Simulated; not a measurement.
Write the native input for the program that does the following.

- Task: band structure
- Functional: LDA
- Potentials or basis: all-electron LAPW, scalar-relativistic
- Cutoff: 196 eV (chosen from the basis error)
- Basis error allowed: 0.002 eV/atom
- k mesh: 7 × 7 × 4
- Occupations: fermi-dirac, width 0.05 eV
- Spin: no spin polarisation

The system is CdI2.

```
I Cd
1.0
     4.24400    0.00000    0.00000
    -2.12200    3.67541    0.00000
     0.00000    0.00000    6.85900
I Cd
2 1
Cartesian
  2.1220 1.2251 5.1497
  0.0000 2.4503 1.7093
  0.0000 0.0000 0.0000
```

These files were run (other wordings do the same):

input.yaml

```yaml
crystal:
  lattice:
    - [4.244, 0.0, 0.0]
    - [-2.122, 3.6754118137, 0.0]
    - [0.0, 0.0, 6.859]
  atoms:
    - { symbol: I, position: [0.6666666667, 0.3333333333, 0.7508] }
    - { symbol: I, position: [0.3333333333, 0.6666666667, 0.2492] }
    - { symbol: Cd, position: [0.0, 0.0, 0.0] }
kpoints:
  mp_grid: { grid: [7, 7, 4] }
  band_path:
    path:
      - [0.0, 0.0, 0.0]
      - [0.5, 0.0, 0.0]
      - [0.3333333333, 0.3333333333, 0.0]
      - [0.0, 0.0, 0.0]
      - [0.0, 0.0, 0.5]
      - [0.5, 0.0, 0.5]
      - [0.3333333333, 0.3333333333, 0.5]
      - [0.0, 0.0, 0.5]
    npoints: 6
scf:
  occupations: { method: fermi_dirac, width: 0.05 }
hamiltonian:
  xc: lda
  pseudopotentials: { kind: all_electron, lapw: { basis_error: 0.002 } }
output:
  forces: true
  stress: true
  eigenvalues: true
```

Potentials or basis: all-electron LAPW, scalar-relativistic.

Run with:

```sh
$ dft run input.yaml --threads 2 --pin off --max-ram 8192MiB --backend cpu --events-out ev --progress --plain --runs-dir out
```

Results of the run:

```
Pressure                : -1.8 GPa
Largest force           : 0.224 eV/Å
Band gap on the k mesh  : 2.21 eV, indirect (least direct gap 2.36 eV)
Band gap along the path : 2.21 eV, indirect (least direct gap 2.36 eV)
```

Caveat: spin-orbit coupling is left out, which moves the levels of the heavy elements.

Run time: 16 s on 2 threads of Arm Neoverse V1, on a shared host, peak memory 0.36 GiB.
